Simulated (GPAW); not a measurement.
Crystal: Cu.

```
CELL_PARAMETERS angstrom
0.00000 -1.80750 -1.80750
-1.80750 0.00000 -1.80750
1.80750 1.80750 -3.61500
ATOMIC_POSITIONS crystal
Cu 0.48555 0.50761 0.49795
Cu 0.01445 0.99239 0.00205
```

The cell isn't the ideal one: all atoms moved at random, sigma 0.05 Å a component.

* Program: GPAW 26.7.0
* Task: relaxation of the atoms
* Functional: optB88-vdW
* Potentials or basis: GPAW PAW data sets (gpaw-data 1.2.1)
* Cutoff: 600 eV
* Basis: pw
* k mesh: 10 × 10 × 6
* Occupations: fermi-dirac, width 0.05 eV
* Spin: no spin polarisation

At the start: volume 11.81 Å³/atom.

Q: Where does the relaxation end?

A: Over 18 steps the energy falls by 2.4 meV/atom; space group Fm-3m (No. 225, to 0.05 Å).

Step by step:
```csv
step,energy change (eV),largest force (eV/Å)
1,0.0000,0.1768
2,-0.0006,0.1570
3,-0.0015,0.1234
4,-0.0024,0.0905
5,-0.0031,0.0801
6,-0.0035,0.0904
7,-0.0039,0.0953
8,-0.0043,0.0829
9,-0.0047,0.0485
10,-0.0048,0.0159
11,-0.0048,0.0159
12,-0.0048,0.0154
13,-0.0048,0.0145
14,-0.0048,0.0137
15,-0.0048,0.0130
16,-0.0048,0.0120
17,-0.0048,0.0103
18,-0.0048,0.0096
```

Final structure:
```yaml
crystal:
  lattice:
    - [0.00000, -1.80750, -1.80750]
    - [-1.80750, 0.00000, -1.80750]
    - [1.80750, 1.80750, -3.61500]
  atoms:
    - { symbol: Cu, position: [0.50132, 0.49944, 0.50002] }
    - { symbol: Cu, position: [0.99868, 0.00056, 0.99998] }
```

Caveat: with this Cu data set, volumes or pressures lay over 1.5 % or 2 GPa off other programs in two to four cells of ten; the real-space grid changes only in steps as the cell moves; the PAW data sets were made with another functional, which shifts forces and pressure a little.

Timing: the optB88-vdW relaxation behind this (2 atoms in its input) took 10 min on one thread of Arm Neoverse V2. The host was shared with other jobs, which can slow a run.
